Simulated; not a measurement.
input.yaml

```yaml
crystal:
  lattice:
    - [4.6356458505, 0.0, 0.0]
    - [0.0, 4.6356458505, 0.0]
    - [0.0, 0.0, 27.1947415402]
  atoms:
    - { symbol: Te, position: [0.0, 0.5, 0.312560426] }
    - { symbol: Cd, position: [0.5, 0.5, 0.3728275296] }
    - { symbol: Te, position: [0.5, 0.0, 0.4330946334] }
    - { symbol: Cd, position: [0.0, 0.0, 0.4893172829] }
    - { symbol: Te, position: [0.0, 0.5, 0.5551009837] }
    - { symbol: Cd, position: [0.5, 0.5, 0.6122674782] }
    - { symbol: Ga, position: [0.5, 0.5, 0.7100805057], spin: 1.0 }
basis:
  ecutwfc: 500
kpoints:
  mp_grid: { grid: [6, 6, 1] }
hamiltonian:
  xc: r2scan
scf:
  occupations: { method: gaussian, width: 0.05 }
output:
  forces: true
  eigenvalues: true
  populations: true
  write_density: true
  write_potential: true
  elf: true
  volumetric_format: npy
magnetization:
  spin_polarized: true
relax:
  adjacent_minimum: "off"
  f_tol: 0.03
  max_steps: 70
  constraints: [{ sites: [0, 1, 2] }]
efield:
  axis: 3
  dipole_correction: true
  ramp_width: 0.04
```

Run as
```bash
dft run input.yaml --threads 4 --pin off --max-ram 10240MiB --backend cpu --events-out ev --progress --plain --runs-dir out
```

These are results of DFT r2SCAN, scalar-relativistic, plane waves, PAW, not measurements.

Abridged output:

```
Pseudopotentials: kind: paw
Pseudopotential: Te, paw, valence charge 16, recommended cutoff 500 eV (meta_gga)
Pseudopotential: Cd, paw, valence charge 20, recommended cutoff 500 eV (meta_gga)
Pseudopotential: Ga, paw, valence charge 13, recommended cutoff 500 eV (meta_gga)
Functional definition: r2SCAN
Crystal: 7 atoms, lattice volume = 584.394 Å³
Basis set: ecut = 500 eV, 14783 PW (Γ), exchange–correlation on 144×144×800 points (64 copies of the dense FFT grid, shifted against one another)
Bands: 74, of which v1, the nominal top of the filled ones, is band 61 counted from 1 (60 counted from 0)
Symmetry: 4 space group operations
k-points: 16 of 36
Initial density: superposition of atomic densities (neutral atoms: chi_scale 0, normalization atom)
Starting moments: Σ|m| = 1 μB on 1 of 7 sites
Initial wavefunctions: pseudopotential atomic-orbital guess
Functional: x = r2scan, c = r2scan; τ floored in thin density (d = 2e-4 eV/Å³)
SCF iter   1: F=—  HF=-49579.782516 eV  |F-HF|=—  |Δ(HF+E_count)|=         —  Δρ=2.14e-2 (↑2.05e-2 ↓2.14e-2) dr2=2.12e1  dr2_τ=1.84e-2  dr2_m=1.99e0  M=0.315 μB ∫|m|=0.319 μB  β_m=0.30  ethr=3.10e-3  p= 0.000 e·Å  D=-2.14e-8 V/Å  ΔV_dip=0.00 eV  dr2_dipole=1.37e1  V_vac-E_F(+/−)=4.64/4.64 eV  ⟨swp⟩=11.1  Hψ=11087  notcnv=0  defer=38
efield: sawtooth ramp at fractional position 0.9913 (placed from the atoms, in the widest stretch of the axis that holds none; the zero of the levels goes with the place), width 0.0400; the density the first Hamiltonian is built on has a dipole p =  0.000 e·Å; the dipole correction subtracts the counter field D = -2.14e-8 V/Å, which shifts the + side's vacuum level by +0.00 eV against the − side's; the planar-averaged density in the ramp window peaks in size at 1.0e-6 e/Å³
spin=Collinear: LDOS preconditioning applied to the charge; magnetization (m = ρ↑ − ρ↓) channel mixes plain (no charge-response kernel on spin).
SCF iter   2: F=—  HF=-49581.930870 eV  |F-HF|=—  |Δ(HF+E_count)|=    2.15e0  Δρ=1.94e-2 (↑1.78e-2 ↓1.94e-2) dr2=1.29e2  dr2_τ=2.26e-2  dr2_m=9.93e-1  M=0.026 μB ∫|m|=0.122 μB  β_m=0.30  ethr=3.10e-3  p=0.552 e·Å  D=1.71e-1 V/Å  ΔV_dip=-4.65 eV  dr2_dipole=8.86e1  V_vac-E_F(+/−)=3.12/7.77 eV  ⟨swp⟩=3.1  Hψ=3591  notcnv=0  defer=246  κ⁻¹=1.0e0(r=1)
SCF iter   3: F=—  HF=-49578.561160 eV  |F-HF|=—  |Δ(HF+E_count)|=    3.37e0  Δρ=1.11e-2 (↑1.09e-2 ↓1.11e-2) dr2=1.34e1  dr2_τ=2.09e-2  dr2_m=4.95e-1  M=0.369 μB ∫|m|=0.373 μB  β_m=0.30  ethr=3.10e-3  p=0.150 e·Å  D=4.65e-2 V/Å  ΔV_dip=-1.27 eV  dr2_dipole=8.93e0  V_vac-E_F(+/−)=4.53/5.80 eV  ⟨swp⟩=2.9  Hψ=3515  notcnv=0  defer=217  κ⁻¹=4.7e-4(r=2)
SCF iter   4: F=—  HF=-49578.472296 eV  |F-HF|=—  |Δ(HF+E_count)|=   8.89e-2  Δρ=8.08e-3 (↑7.90e-3 ↓8.08e-3) dr2=1.90e0  dr2_τ=4.12e-3  dr2_m=2.48e-1  M=0.166 μB ∫|m|=0.183 μB  β_m=0.30  ethr=3.10e-3  p=0.260 e·Å  D=8.05e-2 V/Å  ΔV_dip=-2.19 eV  dr2_dipole=4.10e-1  V_vac-E_F(+/−)=4.34/6.53 eV  ⟨swp⟩=2.1  Hψ=2956  notcnv=0  defer=227  κ⁻¹=3.0e-4(r=3)
SCF iter   5: F=—  HF=-49578.418839 eV  |F-HF|=—  |Δ(HF+E_count)|=   5.35e-2  Δρ=5.98e-3 (↑5.88e-3 ↓5.98e-3) dr2=8.43e-1  dr2_τ=1.26e-3  dr2_m=1.23e-1  M=0.235 μB ∫|m|=0.242 μB  β_m=0.30  ethr=1.57e-3  p=0.227 e·Å  D=7.02e-2 V/Å  ΔV_dip=-1.91 eV  dr2_dipole=5.84e-2  V_vac-E_F(+/−)=4.35/6.26 eV  ⟨swp⟩=2.0  Hψ=2939  notcnv=0  defer=221  κ⁻¹=8.4e-5(r=4)
SCF iter   6: F=—  HF=-49578.379221 eV  |F-HF|=—  |Δ(HF+E_count)|=   3.96e-2  Δρ=4.15e-3 (↑4.15e-3 ↓4.07e-3) dr2=3.37e-1  dr2_τ=7.08e-4  dr2_m=6.18e-2  M=0.276 μB ∫|m|=0.286 μB  β_m=0.30  ethr=6.97e-4  p=0.226 e·Å  D=6.98e-2 V/Å  ΔV_dip=-1.90 eV  dr2_dipole=3.23e-2  V_vac-E_F(+/−)=4.29/6.19 eV  ⟨swp⟩=2.6  Hψ=2493  notcnv=0  defer=222  κ⁻¹=5.5e-6(r=5)
SCF iter   7: F=—  HF=-49578.390505 eV  |F-HF|=—  |Δ(HF+E_count)|=   1.13e-2  Δρ=3.21e-3 (↑3.21e-3 ↓3.14e-3) dr2=6.54e-1  dr2_τ=3.50e-4  dr2_m=3.09e-2  M=0.232 μB ∫|m|=0.257 μB  β_m=0.30  ethr=2.78e-4  p=0.249 e·Å  D=7.72e-2 V/Å  ΔV_dip=-2.10 eV  dr2_dipole=2.98e-1  V_vac-E_F(+/−)=4.21/6.31 eV  ⟨swp⟩=2.2  Hψ=2956  notcnv=0  defer=225  κ⁻¹=2.3e-6(r=6)
SCF iter   8: F=—  HF=-49578.387733 eV  |F-HF|=—  |Δ(HF+E_count)|=   2.77e-3  Δρ=2.56e-3 (↑2.56e-3 ↓2.44e-3) dr2=4.57e-1  dr2_τ=2.63e-4  dr2_m=1.54e-2  M=0.259 μB ∫|m|=0.282 μB  β_m=0.30  ethr=2.78e-4  p=0.248 e·Å  D=7.69e-2 V/Å  ΔV_dip=-2.09 eV  dr2_dipole=2.03e-1  V_vac-E_F(+/−)=4.20/6.29 eV  ⟨swp⟩=1.2  Hψ=2154  notcnv=0  defer=225  κ⁻¹=3.7e-7(r=7)
SCF iter   9: F=—  HF=-49578.386222 eV  |F-HF|=—  |Δ(HF+E_count)|=   1.51e-3  Δρ=2.07e-3 (↑2.07e-3 ↓1.89e-3) dr2=2.15e-1  dr2_τ=2.46e-4  dr2_m=7.96e-3  M=0.308 μB ∫|m|=0.325 μB  β_m=0.30  ethr=2.78e-4  p=0.238 e·Å  D=7.37e-2 V/Å  ΔV_dip=-2.00 eV  dr2_dipole=6.47e-2  V_vac-E_F(+/−)=4.23/6.24 eV  ⟨swp⟩=1.5  Hψ=2175  notcnv=0  defer=225  κ⁻¹=9.8e-8(r=8)
SCF iter  10: F=—  HF=-49578.385661 eV  |F-HF|=—  |Δ(HF+E_count)|=   5.61e-4  Δρ=1.31e-3 (↑1.31e-3 ↓1.13e-3) dr2=6.58e-2  dr2_τ=1.03e-4  dr2_m=4.47e-3  M=0.388 μB ∫|m|=0.401 μB  β_m=0.30  ethr=1.77e-4  p=0.229 e·Å  D=7.08e-2 V/Å  ΔV_dip=-1.92 eV  dr2_dipole=1.93e-2  V_vac-E_F(+/−)=4.25/6.18 eV  ⟨swp⟩=2.1  Hψ=2331  notcnv=0  defer=225  κ⁻¹=9.7e-8(r=8)
SCF iter  11: F=—  HF=-49578.388389 eV  |F-HF|=—  |Δ(HF+E_count)|=   2.73e-3  Δρ=8.57e-4 (↑8.57e-4 ↓8.20e-4) dr2=2.05e-2  dr2_τ=4.70e-5  dr2_m=3.06e-3  M=0.460 μB ∫|m|=0.474 μB  β_m=1.00  ethr=5.44e-5  p=0.220 e·Å  D=6.80e-2 V/Å  ΔV_dip=-1.85 eV  dr2_dipole=1.31e-2  V_vac-E_F(+/−)=4.30/6.15 eV  ⟨swp⟩=2.0  Hψ=2633  notcnv=0  defer=225  κ⁻¹=9.5e-7(r=8)
SCF iter  12: F=—  HF=-49578.397641 eV  |F-HF|=—  |Δ(HF+E_count)|=   9.25e-3  Δρ=8.33e-4 (↑7.84e-4 ↓8.33e-4) dr2=1.38e-1  dr2_τ=3.98e-5  dr2_m=1.60e-3  M=0.665 μB ∫|m|=0.685 μB  β_m=1.00  ethr=1.69e-5  p=0.227 e·Å  D=7.02e-2 V/Å  ΔV_dip=-1.91 eV  dr2_dipole=9.78e-2  V_vac-E_F(+/−)=4.27/6.18 eV  ⟨swp⟩=2.0  Hψ=3469  notcnv=0  defer=225  κ⁻¹=6.2e-5(r=8)
SCF iter  13: F=—  HF=-49578.410322 eV  |F-HF|=—  |Δ(HF+E_count)|=   1.27e-2  Δρ=1.35e-3 (↑1.35e-3 ↓9.18e-4) dr2=3.47e-1  dr2_τ=4.28e-5  dr2_m=3.13e-3  M=0.907 μB ∫|m|=0.936 μB  β_m=1.00  ethr=1.69e-5  p=0.233 e·Å  D=7.21e-2 V/Å  ΔV_dip=-1.96 eV  dr2_dipole=2.41e-1  V_vac-E_F(+/−)=4.24/6.20 eV  ⟨swp⟩=2.1  Hψ=3558  notcnv=0  defer=224  κ⁻¹=1.0e-4(r=8)
SCF iter  14: F=—  HF=-49578.438405 eV  |F-HF|=—  |Δ(HF+E_count)|=   2.81e-2  Δρ=1.38e-3 (↑1.38e-3 ↓1.09e-3) dr2=5.51e-1  dr2_τ=3.57e-5  dr2_m=1.43e-3  M=1.050 μB ∫|m|=1.093 μB  β_m=1.00  ethr=1.69e-5  p=0.225 e·Å  D=6.95e-2 V/Å  ΔV_dip=-1.89 eV  dr2_dipole=3.75e-1  V_vac-E_F(+/−)=4.25/6.14 eV  ⟨swp⟩=2.0  Hψ=3190  notcnv=0  defer=224  κ⁻¹=2.4e-4(r=8)
SCF iter  15: F=—  HF=-49578.459207 eV  |F-HF|=—  |Δ(HF+E_count)|=   2.08e-2  Δρ=1.74e-3 (↑1.74e-3 ↓1.40e-3) dr2=1.04e0  dr2_τ=5.58e-5  dr2_m=1.41e-3  M=1.195 μB ∫|m|=1.248 μB  β_m=1.20  ethr=1.69e-5  p=0.216 e·Å  D=6.69e-2 V/Å  ΔV_dip=-1.82 eV  dr2_dipole=7.07e-1  V_vac-E_F(+/−)=4.26/6.08 eV  ⟨swp⟩=2.0  Hψ=3067  notcnv=0  defer=224
Mixer restart at iter 15: flushing history
spin-set hold released at iteration 15 (site moments' squared step at or under half its running peak, from the soft ceiling on): the magnetisation degrees of freedom join the quasi-Newton model from the next iteration; the mixer history was flushed
   ...
spin=Collinear: Resta preconditioning applied to the charge; magnetization (m = ρ↑ − ρ↓) channel mixes plain (no charge-response kernel on spin).
SCF iter   2: F=—  HF=-49578.453410 eV  |F-HF|=—  |Δ(HF+E_count)|=   1.10e-1  Δρ=7.72e-4 (↑7.72e-4 ↓5.05e-4) dr2=5.01e-3  dr2_τ=1.38e-5  dr2_m=1.98e-3  M=1.018 μB ∫|m|=1.675 μB  β_m=1.20  ethr=4.05e-6  p=0.287 e·Å  D=8.89e-2 V/Å  ΔV_dip=-2.42 eV  dr2_dipole=3.01e-3  V_vac-E_F(+/−)=3.92/6.33 eV  ⟨swp⟩=3.2  Hψ=5564  notcnv=0  defer=233  κ⁻¹=1.0e0(r=1)
SCF iter   3: F=—  HF=-49578.457932 eV  |F-HF|=—  |Δ(HF+E_count)|=   4.52e-3  Δρ=2.91e-4 (↑2.91e-4 ↓2.80e-4) dr2=3.03e-2  dr2_τ=7.85e-6  dr2_m=5.83e-5  M=1.030 μB ∫|m|=1.687 μB  β_m=1.20  ethr=4.05e-6  p=0.269 e·Å  D=8.34e-2 V/Å  ΔV_dip=-2.27 eV  dr2_dipole=2.04e-2  V_vac-E_F(+/−)=3.97/6.23 eV  ⟨swp⟩=2.0  Hψ=2856  notcnv=0  defer=233  κ⁻¹=4.4e-1(r=2)
SCF iter   4: F=—  HF=-49578.455843 eV  |F-HF|=—  |Δ(HF+E_count)|=   2.09e-3  Δρ=1.92e-4 (↑1.92e-4 ↓1.76e-4) dr2=1.19e-3  dr2_τ=3.06e-6  dr2_m=9.02e-6  M=1.034 μB ∫|m|=1.683 μB  β_m=1.20  ethr=4.05e-6  p=0.282 e·Å  D=8.74e-2 V/Å  ΔV_dip=-2.38 eV  dr2_dipole=2.94e-4  V_vac-E_F(+/−)=3.94/6.32 eV  ⟨swp⟩=1.9  Hψ=2312  notcnv=0  defer=233  κ⁻¹=1.3e-3(r=3)
SCF iter   5: F=—  HF=-49578.455952 eV  |F-HF|=—  |Δ(HF+E_count)|=   1.08e-4  Δρ=1.32e-4 (↑1.32e-4 ↓1.21e-4) dr2=4.01e-4  dr2_τ=2.12e-6  dr2_m=1.31e-6  M=1.035 μB ∫|m|=1.684 μB  β_m=1.20  ethr=9.86e-7  p=0.283 e·Å  D=8.77e-2 V/Å  ΔV_dip=-2.38 eV  dr2_dipole=1.24e-4  V_vac-E_F(+/−)=3.94/6.33 eV  ⟨swp⟩=2.0  Hψ=2788  notcnv=0  defer=233  κ⁻¹=5.9e-4(r=4)
SCF iter   6: F=—  HF=-49578.456067 eV  |F-HF|=—  |Δ(HF+E_count)|=   1.15e-4  Δρ=6.48e-5 (↑5.44e-5 ↓6.48e-5) dr2=4.06e-4  dr2_τ=5.71e-7  dr2_m=2.23e-6  M=1.041 μB ∫|m|=1.689 μB  β_m=1.20  ethr=3.31e-7  p=0.280 e·Å  D=8.68e-2 V/Å  ΔV_dip=-2.36 eV  dr2_dipole=2.41e-4  V_vac-E_F(+/−)=3.96/6.32 eV  ⟨swp⟩=2.0  Hψ=2905  notcnv=0  defer=233  κ⁻¹=2.1e-4(r=5)
SCF iter   7: F=—  HF=-49578.456105 eV  |F-HF|=—  |Δ(HF+E_count)|=   3.85e-5  Δρ=3.62e-5 (↑3.62e-5 ↓2.48e-5) dr2=3.44e-4  dr2_τ=1.15e-7  dr2_m=2.01e-6  M=1.039 μB ∫|m|=1.688 μB  β_m=1.20  ethr=3.31e-7  p=0.282 e·Å  D=8.72e-2 V/Å  ΔV_dip=-2.37 eV  dr2_dipole=2.28e-4  V_vac-E_F(+/−)=3.96/6.33 eV  ⟨swp⟩=2.0  Hψ=2453  notcnv=0  defer=233  κ⁻¹=7.0e-5(r=6)
SCF iter   8: F=—  HF=-49578.456100 eV  |F-HF|=—  |Δ(HF+E_count)|=   5.28e-6  Δρ=1.10e-5 (↑1.10e-5 ↓1.04e-5) dr2=1.66e-5  dr2_τ=1.46e-8  dr2_m=8.40e-8  M=1.040 μB ∫|m|=1.689 μB  β_m=1.20  ethr=2.84e-7  p=0.280 e·Å  D=8.68e-2 V/Å  ΔV_dip=-2.36 eV  dr2_dipole=1.10e-5  V_vac-E_F(+/−)=3.96/6.32 eV  ⟨swp⟩=1.5  Hψ=2296  notcnv=0  defer=233  κ⁻¹=9.0e-6(r=7)
SCF iter   9: F=—  HF=-49578.456092 eV  |F-HF|=—  |Δ(HF+E_count)|=   7.47e-6  Δρ=4.86e-6 (↑4.86e-6 ↓4.75e-6) dr2=1.15e-6  dr2_τ=3.05e-9  dr2_m=1.16e-8  M=1.040 μB ∫|m|=1.688 μB  β_m=1.20  ethr=1.37e-8  p=0.281 e·Å  D=8.69e-2 V/Å  ΔV_dip=-2.36 eV  dr2_dipole=4.71e-7  V_vac-E_F(+/−)=3.96/6.32 eV  ⟨swp⟩=2.0  Hψ=2434  notcnv=0  defer=233  κ⁻¹=1.2e-6(r=8)
SCF iter  10: F=—  HF=-49578.456093 eV  |F-HF|=—  |Δ(HF+E_count)|=   6.43e-7  Δρ=2.78e-6 (↑2.57e-6 ↓2.78e-6) dr2=1.48e-7  dr2_τ=1.01e-9  dr2_m=1.54e-9  M=1.040 μB ∫|m|=1.688 μB  β_m=1.20  ethr=9.47e-10  p=0.281 e·Å  D=8.69e-2 V/Å  ΔV_dip=-2.36 eV  dr2_dipole=2.71e-9  V_vac-E_F(+/−)=3.96/6.32 eV  ⟨swp⟩=2.1  Hψ=2807  notcnv=0  defer=233  κ⁻¹=4.3e-7(r=8)
SCF iter  11: F=—  HF=-49578.456093 eV  |F-HF|=—  |Δ(HF+E_count)|=   2.82e-7  Δρ=1.47e-6 (↑1.47e-6 ↓1.32e-6) dr2=1.57e-7  dr2_τ=2.53e-10  dr2_m=9.98e-10  M=1.039 μB ∫|m|=1.688 μB  β_m=1.20  ethr=8.26e-11  p=0.281 e·Å  D=8.69e-2 V/Å  ΔV_dip=-2.36 eV  dr2_dipole=8.48e-8  V_vac-E_F(+/−)=3.96/6.32 eV  ⟨swp⟩=19.1  Hψ=17026  notcnv=0  κ⁻¹=3.5e-7(r=8)
SCF iter  12: F=-49578.456093 eV  HF=-49578.456093 eV  |F-HF|=1.00e-8  |Δ(HF+E_count)|=   7.27e-8  Δρ=5.30e-7 (↑5.30e-7 ↓4.38e-7) dr2=5.31e-9  dr2_τ=6.29e-11  dr2_m=1.64e-10  M=1.039 μB ∫|m|=1.688 μB  ethr=8.26e-11  p=0.281 e·Å  D=8.69e-2 V/Å  ΔV_dip=-2.36 eV  dr2_dipole=3.92e-10  V_vac-E_F(+/−)=3.96/6.32 eV  ⟨swp⟩=8.6  Hψ=13663  notcnv=0
SCF 3 converged in 12 iterations: F = -49578.456093 eV  dr2 = 5.31e-9
relax step   3: F+E_penalty+E_count = -49578.45609329 eV  Δ(F+E_penalty+E_count) = -2.137e-3 eV  max|allowed force component| = 1.283e-2 eV/Å  Δτ_max = 0.0528 Å  (12 SCF iters, accepted)
SCF iter   1: F=—  HF=-49578.456093 eV  |F-HF|=—  |Δ(HF+E_count)|=         —  Δρ=5.30e-7 (↑5.30e-7 ↓4.38e-7) dr2=5.31e-9  dr2_τ=6.29e-11  dr2_m=1.64e-10  M=1.039 μB ∫|m|=1.688 μB  β_m=1.20  ethr=4.44e-12  p=0.281 e·Å  D=8.69e-2 V/Å  ΔV_dip=-2.36 eV  dr2_dipole=3.92e-10  V_vac-E_F(+/−)=3.96/6.32 eV  ⟨swp⟩=1.1  Hψ=6632  notcnv=0
efield: sawtooth ramp at fractional position 0.9913 (kept from the solve that this one continues, or follows in the run), width 0.0400; the density the first Hamiltonian is built on has a dipole p = 0.281 e·Å; the dipole correction subtracts the counter field D = 8.69e-2 V/Å, which shifts the + side's vacuum level by -2.36 eV against the − side's; the planar-averaged density in the ramp window peaks in size at 8.3e-7 e/Å³
spin=Collinear: Resta preconditioning applied to the charge; magnetization (m = ρ↑ − ρ↓) channel mixes plain (no charge-response kernel on spin).
SCF iter   2: F=-49578.456093 eV  HF=-49578.456093 eV  |F-HF|=3.20e-8  |Δ(HF+E_count)|=   7.07e-9  Δρ=4.04e-7 (↑4.04e-7 ↓3.64e-7) dr2=2.50e-8  dr2_τ=3.53e-11  dr2_m=9.96e-11  M=1.039 μB ∫|m|=1.688 μB  ethr=4.39e-12  p=0.281 e·Å  D=8.69e-2 V/Å  ΔV_dip=-2.36 eV  dr2_dipole=1.66e-8  V_vac-E_F(+/−)=3.96/6.32 eV  ⟨swp⟩=7.9  Hψ=12139  notcnv=0
SCF 4 converged in 2 iterations: F = -49578.456093 eV  dr2 = 2.50e-8
WARN: The output density's exchange-correlation potential varies sharply where the density is thin. Do not read a vacuum level from v_tot or v_xc, or from such a field of the output density. On a cell that repeats whose density bears no net charge and no dipole along the vacuum's axis use v_es (v_loc + v_h of the components); under efield.dipole_correction with no amplitude use v_es + v_field, which holds any external_charges[].barrier, or the levels of the report's work_function block, which leave it out; under a non-zero efield.amplitude the vacuum is tilted and has no level; on a cell that repeats and bears such a dipole with no correction it is tilted too, and efield.dipole_correction wi ...
SCF converged after 2 iterations
Stability not checked: this state was not tested for a lower state beside it, because the mixer in use, unlike msr1, does not test its closes by its own steps (another_mixer; see scf.mixing.algorithm and scf.lower_state_search)
Magnetization: 1.0395 μB (61.0197 up, 59.9803 down)
Absolute magnetization: 1.6984 μB (∫|ρ↑−ρ↓|, with the PAW one-centre terms)
Spin contamination: 0.3118 ħ² per cell (⟨S²⟩ above its minimum at these occupations)
Per-site moments (μB) at R_I (Å): [(-0.14996666, 1.17098096), (0.00385217, 1.17098096), (0.02152470, 1.14757535), (0.00584484, 1.14757535), (0.09192018, 1.15532184), (0.07936764, 1.12152785), (0.23739678, 1.12152785)]
Free energy (F): -49578.456093 eV
Harris-Foulkes:  -49578.456093 eV  (|F-HF|=3.20e-8)
Internal energy: -49578.452595 eV  (E = F + TS)
E sigma→0 (E₀):  -49578.454344 eV
Entropy (-TS):   -0.003499 eV (-0.500 meV/atom)
Fermi energy:    -0.085562 eV
Dipole field:    D = 0.086982 V/Å  (p = 0.280913 e·Å, saw-weighted, corrected)
Work function:   Φ+ = 3.9607 eV   Φ− = 6.3262 eV
Levels:          The Fermi level and band energies are counted from a zero that moves with the ramp; work functions are not
--- Per-component energies (eV) ---
  E_band       = -3469.948087
  E_kinetic    = 2165.292359
  E_local      = -111547.804229  (includes V_loc(G=0)·N_el)
  E_nonlocal   = -406.935083
  E_hartree    = 55317.685088
  E_xc         = -907.976510
  E_vxc        = -1127.532385  (∫ρ·V_xc dr)
  E_paw        = -28374.527122  (= ΣΔE_a)
  E_vpaw       = -3271.230301  (= ΣTr[D̂ρ^β])
  E_aug_tail   = -0.000138  (compensation charges beyond the density's cutoff)
  E_vtau       = 77.425239  (kinetic-family band-sum trace: ∫τ·v_τ [+ j·A + Jᵃ·Aᵃ] dr)
  E_efield     = 0.012217  (sawtooth field / dipole correction)
  E_vefield    = 5.479207  (∫n·V_field dr)
  E_ewald      = 34177.293638
  E_core_change = -1.492816  (= ΣΔE_core)
  E_smearing   = -0.003499  (= −TS)
--- Forces (eV/Å), atoms counted from 1 ---
  atom   1  Te     0.00000000     0.00000000     0.31391060
  atom   2  Cd     0.00000000     0.00000000    -0.64832641
  atom   3  Te     0.00000000     0.00000000     0.33592738
  atom   4  Cd     0.00000000     0.00000000     0.00020951
  atom   5  Te     0.00000000     0.00000000    -0.00357675
  atom   6  Cd     0.00000000     0.00000000    -0.01091082
  atom   7  Ga     0.00000000     0.00000000     0.01283962
--- Band table (eV; the first three rows and the last of 32) ---
  k-point 0 ↑: bands = ["-105.9658", "-105.5556", "-104.7184", "-66.1411", "-66.1042", "-66.0713", "-65.7225", "-65.7091", "-65.6876", "-64.8941", "-64.8767", "-64.8324", "-37.7790", "-37.7738", "-37.7438", "-37.7227", "-37.7221", "-37.1988", "-37.1977", "-37.1701", "-37.1664", "-37.1583", "-36.4256", "-36.4073", "-36.3677", "-36.3079", "-36.2953", "-16.1632", "-16.1514", "-16.0904", "-16.0596", "-16.0458", "-12.1484", "-11.5879", "-10.0626", "-9.5293", "-9.5087", "-9.3413", "-9.3249", "-9.2814", "-9.1125", "-9.0697", "-8.9610", "-8.8973", "-8.8522", "-8.3020", "-8.2221", "-8.1337", "-8.0528", "-7.8965", "-6.7244", "-4.3415", "-2.9499", "-2.3492", "-2.1706", "-1.4511", "-1.4056", "-1.2455",  ...
  k-point 1 ↑: bands = ["-105.9658", "-105.5557", "-104.7184", "-66.1411", "-66.1042", "-66.0713", "-65.7226", "-65.7091", "-65.6876", "-64.8942", "-64.8767", "-64.8324", "-37.7790", "-37.7738", "-37.7439", "-37.7227", "-37.7220", "-37.1988", "-37.1977", "-37.1701", "-37.1665", "-37.1582", "-36.4255", "-36.4073", "-36.3677", "-36.3079", "-36.2952", "-16.1626", "-16.1517", "-16.0904", "-16.0591", "-16.0462", "-12.1119", "-11.5609", "-10.0390", "-9.5264", "-9.5079", "-9.3458", "-9.3210", "-9.2845", "-9.1115", "-9.0403", "-8.9525", "-8.9029", "-8.8276", "-8.2550", "-8.2204", "-8.1240", "-8.0597", "-7.8825", "-6.6390", "-4.2978", "-3.3401", "-2.3971", "-2.2552", "-2.1489", "-1.4117", "-0.9238",  ...
  k-point 2 ↑: bands = ["-105.9658", "-105.5557", "-104.7184", "-66.1411", "-66.1042", "-66.0713", "-65.7226", "-65.7091", "-65.6876", "-64.8942", "-64.8767", "-64.8324", "-37.7790", "-37.7737", "-37.7439", "-37.7227", "-37.7217", "-37.1988", "-37.1976", "-37.1701", "-37.1666", "-37.1580", "-36.4253", "-36.4074", "-36.3678", "-36.3079", "-36.2952", "-16.1613", "-16.1523", "-16.0904", "-16.0579", "-16.0469", "-12.0384", "-11.5060", "-9.9902", "-9.5207", "-9.5064", "-9.3531", "-9.3170", "-9.2909", "-9.1095", "-8.9924", "-8.9140", "-8.9126", "-8.7698", "-8.2171", "-8.1296", "-8.1013", "-8.0735", "-7.8790", "-6.4502", "-4.4250", "-3.9000", "-3.2247", "-2.1861", "-2.0395", "-1.3443", "-0.9084", " ...
  k-point 15 ↓: bands = ["-105.9512", "-105.5500", "-104.7195", "-66.1314", "-66.0828", "-66.0655", "-65.7153", "-65.7054", "-65.6825", "-64.8964", "-64.8779", "-64.8326", "-37.7532", "-37.7448", "-37.7226", "-37.7096", "-37.7083", "-37.1939", "-37.1923", "-37.1666", "-37.1617", "-37.1530", "-36.4791", "-36.4531", "-36.4097", "-36.3143", "-36.3020", "-16.1227", "-16.1149", "-16.0440", "-15.9779", "-15.9755", "-11.7390", "-11.3222", "-10.0885", "-9.4037", "-9.3003", "-9.2993", "-9.2892", "-9.2188", "-9.0087", "-8.9670", "-8.9136", "-8.7579", "-8.5674", "-8.1759", "-8.1295", "-8.0728", "-7.8257", "-7.7367", "-5.4155", "-4.7586", "-4.2552", "-4.0343", "-2.8098", "-2.7215", "-2.3272", "-1.8703", ...
--- Relaxed structure (3 steps of the walk, 3 accepted, 0 SCFs on fresh bases) ---
  F+E_penalty+E_count = -49578.45609329 eV   max|allowed force component| = 1.283e-2 eV/Å
  atoms:
    - { symbol: Te, position: [0.0, 0.5, 0.31256042] }
    - { symbol: Cd, position: [0.5, 0.5, 0.37282752] }
    - { symbol: Te, position: [0.5, 0.0, 0.43309463] }
    - { symbol: Cd, position: [0.0, 0.0, 0.48967097] }
    - { symbol: Te, position: [0.0, 0.5, 0.55460583] }
    - { symbol: Cd, position: [0.5, 0.5, 0.61242144] }
    - { symbol: Ga, position: [0.5, 0.5, 0.71239869] }
--- Löwdin populations: 7 sites ---
  site symbol q [e]    m [muB]
     0     Te     16.5835    -0.2945
     1     Cd     18.8394     0.0042
     2     Te     16.9105     0.0388
     3     Cd     18.8466    -0.0009
     4     Te     16.9395     0.1811
     5     Cd     18.9553     0.0605
     6     Ga     13.2748     0.9758
  spilling = 0.005374 (of n_electrons = 121.000000)
```

The relaxation met its thresholds.

Time: 11 min on 4 threads of Arm Neoverse V1, on a shared host, peak memory 3.4 GiB.

The state reached may not be the lowest one. Spin-orbit coupling is left out, which matters for the bands of heavy elements.